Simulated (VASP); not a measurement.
## SiO2 (Cristobalite) under changes of volume

One of the cells (13.817 Å³/atom); the others are scaled copies at fixed shape and fractional positions:

```
Si O
1.0
     4.92965    0.00000    0.00000
     0.00000    4.92965    0.00000
     0.00000    0.00000    6.82267
Si O
4 8
Direct
  0.80704 0.19296 0.75000
  0.69296 0.69296 0.50000
  0.19296 0.80704 0.25000
  0.30704 0.30704 0.00000
  0.11794 0.23667 0.81438
  0.26333 0.61794 0.06438
  0.88206 0.76333 0.31438
  0.73667 0.38206 0.56438
  0.61794 0.26333 0.93562
  0.76333 0.88206 0.68562
  0.38206 0.73667 0.43562
  0.23667 0.11794 0.18562
```

- Program: VASP 6.6.1
- Functional: LDA
- Potentials or basis: VASP PAW LDA potentials, release 64 (Si, O)
- Cutoff: 520 eV
- k mesh: 6 × 6 × 4
- Occupations: gaussian, width 0.02 eV
- Spin: no spin polarisation

| volume (Å³/atom) | energy over the lowest point (meV/atom) | pressure (GPa) | gap on the mesh (eV) | largest force (eV/Å) |
| --- | --- | --- | --- | --- |
| 13.264 | ? | ? | ? | ? |
| 13.540 | 4.27 | 4.2 | 5.68 | 0.258 |
| 13.817 | 0.00 | 0.4 | 5.57 | 0.018 |
| 14.093 | 1.94 | -3.0 | 5.45 | 0.214 |
| 14.369 | 9.51 | -6.1 | 5.33 | 0.423 |

What does the run at 13.264 Å³/atom give?

Energy over the lowest point 15.43 meV/atom; pressure 8.4 GPa; gap on the mesh 5.78 eV; largest force 0.524 eV/Å.

Worked out: A Birch-Murnaghan fit of order 2 (a polynomial in V^(-2/3)) to the other rows has its minimum at 13.86 Å³/atom with B0 = V·E''(V) = 178 GPa at fixed shape and positions, which overstates the stiffness. It gives 15.40 meV/atom at 13.264 Å³/atom, against the run's 15.43, and -dE/dV = 8.6 GPa, against 8.4. A straight line through the other rows of the gap, of slope -5.91 eV per unit of ln V (its deformation potential), extrapolates to 5.81 eV, against the run's 5.78.

Energies are extrapolated to zero smearing.

Caveats: the cell was measured hot, at 340 K.

A mesh can miss the band edges.

Timing: 5 timed runs behind this (LDA equation of state; inputs of 12 atoms) took 24 to 34 s of wall time each (median 31 s), on 4 MPI ranks of Intel Xeon Platinum 8488C (Sapphire Rapids). Launch command: `mpirun -np 4 vasp_std > vasp.out`. The hosts were shared with other jobs, which can slow a run.
